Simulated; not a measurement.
Input file of a DFT run on BaPtSi3 with the program:

```yaml
crystal:
  lattice:
    - [-2.2202008129, 2.2202008129, 5.0432117322]
    - [2.2202008129, -2.2202008129, 5.0432117322]
    - [2.2202008129, 2.2202008129, -5.0432117322]
  atoms:
    - { symbol: Ba, position: [0.6011724406, 0.6011724406, 0.0] }
    - { symbol: Pt, position: [0.249331801, 0.249331801, 0.0] }
    - { symbol: Si, position: [0.9940381115, 0.9940381115, 0.0] }
    - { symbol: Si, position: [0.3571283284, 0.8571283284, 0.5] }
    - { symbol: Si, position: [0.865059782, 0.365059782, 0.5] }
basis:
  ecutwfc: 420
  ecutrho_ratio: 4
kpoints:
  mp_grid: { grid: [10, 10, 10] }
hamiltonian:
  xc: pbe
scf:
  occupations: { method: gaussian, width: 0.05 }
output:
  forces: true
  stress: true
  eigenvalues: true
```

Launched as:
```sh
dft run input.yaml --threads 4 --pin off --max-ram 7168MiB --backend cpu --events-out ev --progress --plain --runs-dir out
```

The chain of runs began from a structure of the Materials Project database, expanded in volume; all values here are this work's own. Such entries can be computed or ordered models and not known phases.

Output, machine lines left out:

```
Pseudopotentials: kind: paw
Pseudopotential: Ba, paw, valence charge 10, recommended cutoff 420 eV (normal), Ba.paw
Pseudopotential: Pt, paw, valence charge 18, recommended cutoff 420 eV (normal), Pt.paw
Pseudopotential: Si, paw, valence charge 4, recommended cutoff 420 eV (normal), Si.paw
Crystal: 5 atoms, lattice volume = 99.438 Å³
Basis set: ecut = 420 eV, 1961 PW (Γ), exchange–correlation on 80×80×80 points (8 copies of the dense FFT grid, shifted against one another)
Bands: 25, of which v1, the nominal top of the filled ones, is band 20 counted from 1 (19 counted from 0)
Symmetry: 4 space group operations
Space group: Imm2 (ITA 44), of the structure as read, at distance tolerance 4.6e-5 Å
k-points: 171 of 1000 (time reversal used)
Initial density: superposition of atomic densities (neutral atoms: chi_scale 0, normalization atom), corrected by the library's trained network
Initial wavefunctions: pseudopotential atomic-orbital guess
Functional: x = pbe(κ = 0.804, μ = 0.21951), c = pbe(β = 0.06672)
```

```
SCF iter   1: F=—  HF=-20383.079257 eV  |F-HF|=—  |Δ(HF+E_count)|=         —  Δρ=2.60e-3  dr2=4.47e-3
SCF iter   2: F=—  HF=-20383.079476 eV  |F-HF|=—  |Δ(HF+E_count)|=   2.19e-4  Δρ=1.57e-3  dr2=2.35e-3
SCF iter   3: F=—  HF=-20383.079460 eV  |F-HF|=—  |Δ(HF+E_count)|=   1.60e-5  Δρ=6.96e-4  dr2=6.67e-4
SCF iter   4: F=—  HF=-20383.079357 eV  |F-HF|=—  |Δ(HF+E_count)|=   1.03e-4  Δρ=1.99e-4  dr2=3.87e-5
SCF iter   5: F=—  HF=-20383.079360 eV  |F-HF|=—  |Δ(HF+E_count)|=   2.40e-6  Δρ=4.36e-5  dr2=3.36e-6
SCF iter   6: F=—  HF=-20383.079360 eV  |F-HF|=—  |Δ(HF+E_count)|=   2.76e-8  Δρ=1.15e-5  dr2=2.32e-7
SCF iter   7: F=-20383.079360 eV  HF=-20383.079360 eV  |F-HF|=9.39e-10  |Δ(HF+E_count)|=   8.29e-9  Δρ=1.96e-6  dr2=5.32e-9
```

```
SCF 1 converged in 7 iterations: F = -20383.079360 eV  dr2 = 5.32e-9
SCF converged after 7 iterations
Free energy (F): -20383.079360 eV
E sigma→0 (E₀):  -20383.078514 eV
Entropy (-TS):   -0.001691 eV (-0.338 meV/atom)
Fermi energy:    11.600112 eV
--- Forces (eV/Å), atoms counted from 1 ---
  atom   1  Ba     0.00000000     0.00000000     0.24021527
  atom   2  Pt     0.00000000     0.00000000     0.22785597
  atom   3  Si     0.00000000     0.00000000     0.23220465
  atom   4  Si     0.00000000     0.00000000    -0.08036559
  atom   5  Si     0.00000000     0.00000000    -0.61992924
--- Stress (GPa, compression-positive) ---
       -0.079591       0.000000       0.000000
        0.000000      -0.681653       0.000000
        0.000000       0.000000      -0.026335
  P = ⅓ Tr σ = -0.2625 GPa (-2.625 kbar)
```

In short (PBE): pressure -0.3 GPa, gap on the mesh zero (metallic), largest force component 0.620 eV/Å.

It ran for 14 s on 4 threads of Arm Neoverse V1, with other jobs on the host, peak memory 0.64 GiB.

Total energies depend on the potentials used, so only differences within one code and one set of settings carry meaning.

No spin–orbit coupling, a notable omission for heavy elements.
